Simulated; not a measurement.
**NaFeO2 (C2/m): equation of state**

One table from this session's results is given with a row withheld; the runs are named, their logs left out.

The COD entry's cell or inner coordinates are ideal or old and differ from later refinements, so a difference from it is no clean test against experiment.

Computed with an electronic-structure code (DFT PBE+U (U_eff = 4 eV on Fe 3d), scalar-relativistic, plane waves, PAW, unless a step's input says otherwise).

## The starting structure

The structure is monoclinic, space group C2/m (No. 12). The conventional cell has a = 5.340 Å, b = 3.063 Å, c = 5.696 Å, α = 90.00°, β = 108.22°, γ = 90.00°. Na (site symmetry 2/m) has 6 O at 2.40 Å as nearest neighbours. Fe (site symmetry 2/m) is surrounded by 6 O at 2.08 to 2.09 Å. O (site symmetry m) has 3 Fe at 2.08 to 2.09 Å and 3 Na at 2.40 Å as nearest neighbours.

Cell or atoms stand a little off a more symmetric structure (R-3m at a tolerance of 0.3 Å), so results at this geometry aren't those of that ideal crystal.

Structure file:

```xyz
8
Lattice="1.5313 0.8896 5.4104 -1.5313 0.8896 5.4104 0.0000 -5.3397 0.0003" Properties=species:S:1:pos:R:3 pbc="T T T"
Na    0.0000    0.0000    0.0000
Fe    0.0000   -0.0004    8.1156
O     0.0000   -0.0001   12.4385
O     0.0000   -0.0008    3.7928
Na    0.0000   -1.7802    5.4105
Fe    0.0000   -1.7806   13.5261
O     0.0000   -1.7803   17.8490
O     0.0000   -1.7810    9.2033
```

An earlier run at PBE+U (U_eff = 4 eV on Fe 3d) left this cell at 11.060 Å³/atom and -0.01 GPa (8×8×4 mesh). The large moments point both ways and cancel.

Volume factors to run: 0.980, 1.020, 0.960, 1.040.

The first run:

Input file input.yaml:

```yaml
crystal:
  lattice:
    - [1.5210142937, 0.8836775503, 5.3740545697]
    - [-1.5210142937, 0.8836775503, 5.3740545697]
    - [0.0, -5.3038266413, 0.0002874824]
  atoms:
    - { symbol: Na, position: [-2.0e-10, -2.0e-10, 4.0e-10] }
    - { symbol: Fe, position: [0.75, 0.75, 0.25], spin: 4.34 }
    - { symbol: O, position: [1.1494948649, 1.1494948649, 0.3830545113] }
    - { symbol: O, position: [0.3505051351, 0.3505051351, 0.1169454887] }
    - { symbol: Na, position: [0.5000000002, 0.5000000002, 0.4999999996] }
    - { symbol: Fe, position: [1.25, 1.25, 0.75], spin: -4.34 }
    - { symbol: O, position: [1.6494948651, 1.6494948651, 0.8830545125] }
    - { symbol: O, position: [0.8505051349, 0.8505051349, 0.6169454875] }
basis:
  ecutwfc: 420
  ecutrho_ratio: 4
kpoints:
  mp_grid: { grid: [8, 8, 4] }
hamiltonian:
  xc: pbe
  hubbard:
    sites:
      - { species: Fe, l: d, u_eff: 4.0, starting_ns: start.occupation_matrices }
    ns_hold: { iters: 6 }
scf:
  occupations: { method: gaussian, width: 0.05 }
  lower_state_search: "off"
output:
  forces: true
  stress: true
  eigenvalues: true
  populations: true
magnetization:
  spin_polarized: true
relax:
  f_tol: 0.01
  max_steps: 40
  cell: { stress_tol: 0.1, fix: [volume] }
```

The open shells start from the occupation matrices of the run at the neighbouring geometry (file start.occupation_matrices).

Launch:

```
> dft run input.yaml --threads 4 --pin off --max-ram 10240MiB --backend cpu --events-out ev --progress --plain --runs-dir out
```

Steps of the session up to this table: Volume × 0.980; Volume × 1.020; Scaling the volume by 0.960; Volume × 1.040.

One of the session's tables, all rows but one given; the rest of the session is left out.

It belongs to the step «Energy and pressure against volume». 

```
volume (Å³/atom)  energy (meV/atom)  pressure (GPa)  gap (eV)  moment of atom 2 (μB)
          10.617               6.40            4.84      1.66                   3.93
          10.838                  ?               ?         ?                      ?
          11.060               0.00           -0.01      1.68                   3.94
          11.281               1.46           -2.07      1.69                   3.95
          11.502               5.62           -3.91      1.70                   3.96
```

Q: Estimate the row for volume (Å³/atom) = 10.838 from the others.

Worked estimate for «energy (meV/atom)». A straight line through the neighbours (10.617, 6.40) and (11.060, 0.00) gives 6.40 + (0.00 − 6.40) × (10.838 − 10.617) / (11.060 − 10.617) = 3.21; a parabola fitted to 3 rows on both sides gives 1.65.

**Answer.** energy (meV/atom): 1.53; pressure (GPa): 2.29; gap (eV): 1.67; moment of atom 2 (μB): 3.94. In «energy (meV/atom)» the line misses by +1.68 and the parabola by +0.12.

To keep in mind: Warnings in the runs' records: anti translation declined.

Cost: 5 of the runs behind this (inputs of 8 atoms) needed 47 to 61 s of wall time each (median 50 s), on 4 threads of Arm Neoverse V2. The hosts were shared with other jobs. The program was a development build.
